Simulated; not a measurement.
# K2Se: the cell at several levels of theory

One table from this session's results is given with a row withheld; the runs are named, their logs left out.

Program: an electronic-structure code. PAW datasets, plane waves, zero pressure. Computed at 0 K without zero-point motion; spin polarisation is off.

## Starting point

It is cubic, Fm-3m (No. 225); a = 7.676 Å in the conventional setting, 37.69 Å³ an atom. Around K lie 4 Se at 3.32 Å; around Se lie 8 K at 3.32 Å.

Coordinates:

```
K Se
1.0
     0.00000    3.83800    3.83800
     3.83800    0.00000    3.83800
     3.83800    3.83800    0.00000
K Se
2 1
Direct
  0.25000 0.25000 0.25000
  0.75000 0.75000 0.75000
  0.00000 0.00000 0.00000
```

The first run:

Input file input.yaml:

```yaml
crystal:
  lattice:
    - [0.0, 3.838, 3.838]
    - [3.838, 0.0, 3.838]
    - [3.838, 3.838, 0.0]
  atoms:
    - { symbol: K, position: [0.25, 0.25, 0.25] }
    - { symbol: K, position: [0.75, 0.75, 0.75] }
    - { symbol: Se, position: [0.0, 0.0, 0.0] }
kpoints:
  mp_grid: { grid: [6, 6, 6] }
hamiltonian:
  xc: pbe
scf:
  occupations: { method: fermi_dirac, width: 0.02 }
relax:
  f_tol: 0.005
  cell: {}
```

The run is started by

```sh
dft run input.yaml --threads 2 --pin off --max-ram 2211MiB --backend cpu --events-out ev --progress --plain --runs-dir out
```

Among the steps run: Relaxation with PBE; Relaxing with r2SCAN; Relaxation with PBEsol; Relaxing with LDA; Relaxing with HSE06.

One table of the session follows, with a row left open; its other results are not shown here.

| level | a (Å) | volume (Å³/atom) |
| --- | --- | --- |
| PBE | 7.745 | 38.715 |
| r2SCAN | ? | ? |
| PBEsol | 7.604 | 36.645 |
| LDA | 7.458 | 34.569 |
| HSE06 | 7.704 | 38.098 |

**Question.** Estimate the row for r2SCAN.

**Answer.** a (Å): 7.681; volume (Å³/atom): 37.763. In the column «a (Å)» it lies between PBEsol (7.604) and HSE06 (7.704).

What this shows: From the start to the first minimum the volume moved by +2.7 %. The volume runs from LDA (least) to PBE (most), a spread of 12.0 %, or 3.8 % in length if all axes shared it alike. The meshes differ: PBE 6×6×6, r2SCAN 6×6×6, PBEsol 6×6×6, LDA 6×6×6, HSE06 4×4×4.

Wall-clock times with 3 atoms in the input: PBEsol relaxation, 7.7 s; PBE relaxation, 8.1 s; LDA relaxation, 9.1 s; r2SCAN relaxation, 21 s; HSE06 relaxation, 2.2 min. They ran on 2 threads of Arm Neoverse N1. This isn't a like-for-like benchmark. The hosts were shared, so the times are rough. The program was a development build.
